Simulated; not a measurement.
**AlHO2: gradients before and after relaxing the atoms**

Start: a Materials Project structure (computed, not necessarily an observed phase), atoms as given.

Space group Pnma (No. 62); a = 9.3871, b = 2.8380, c = 4.3860 Å.

| site | Wyckoff | site symmetry | x | y | z |
| --- | --- | --- | --- | --- | --- |
| Al | 4c | .m. | 0.3566 | 0.2500 | 0.4506 |
| H | 4c | .m. | 0.5909 | 0.2500 | 0.0894 |
| O9 | 4c | .m. | 0.6977 | 0.2500 | 0.7950 |
| O13 | 4c | .m. | 0.5547 | 0.2500 | 0.3042 |

One atom of each set is listed.

The numbers come from a DFT calculation (PBE, plane waves and PAW, scalar-relativistic, 420 eV cutoff, Γ-centred 3×8×5 k-points, Fermi–Dirac smearing 0.02 eV).

The largest force at the start is 0.30 eV/Å. Relaxing the ions at fixed cell moves them by 0.027 Å at most (atom 7, H) and 0.019 Å rms. End positions:

Al (0.3573, 0.2500, 0.4497)
H (0.5931, 0.2500, 0.0855)
O9 (0.6962, 0.2500, 0.7997)
O13 (0.5553, 0.2500, 0.3027)

| site | moved (Å) | first shell before | first shell after | V_zz before (10²¹ V/m²) | η before |
| --- | --- | --- | --- | --- | --- |
| Al | 0.008 | 6 O at 1.85–1.97 Å | 6 O at 1.86–1.97 Å | 0.76 | 0.69 |
| H | 0.027 | 1 O at 1.00 Å | 1 O at 1.02 Å | 2.69 | 0.02 |
| O9 | 0.025 | 3 Al at 1.85–1.86 Å; also 1 H at 1.63 Å | 3 Al at 1.86–1.87 Å; also 1 H at 1.58 Å | -2.95 | 0.46 |
| O13 | 0.009 | 1 H at 1.00 Å, 3 Al at 1.97 Å | 1 H at 1.02 Å, 3 Al at 1.97 Å | 8.07 | 0.12 |

Problem. How do the gradients change?

Solution. 

| site | V_zz after | η after | change of V_zz |
| --- | --- | --- | --- |
| Al | 0.71 | 0.66 | -0.05 |
| H | 2.30 | 0.02 | -0.39 |
| O9 | -2.78 | 0.55 | +0.17 |
| O13 | 7.72 | 0.12 | -0.35 |

The largest change of V_zz is on H, from 2.69 to 2.30. In per cent, |V_zz| changes by -7 on Al, -15 on H, -6 to -4 on O (all sites that start above 0.5). The bond to hydrogen gets longer (H–O from 1.00 to 1.02 Å), and the gradient at hydrogen falls steeply with it.

Before: At this cell the PBE pressure is 8 GPa, so with PBE the cell would grow if it were relaxed. The entry's cell may itself be off.
After: At this cell the PBE pressure is 6 GPa, so with PBE the cell would grow if it were relaxed. The entry's cell may itself be off.

Of two timed runs behind this (inputs of 16 atoms), the shorter took 11 s of wall time and the longer 56 s, on one thread of Intel Xeon Platinum 8375C (Ice Lake). Launch command: `dft run input.yaml --threads 1 --pin off --max-ram 2560MiB --backend cpu --events-out ev --progress --plain --runs-dir out`. The hosts were shared with other jobs. The program was a development build.
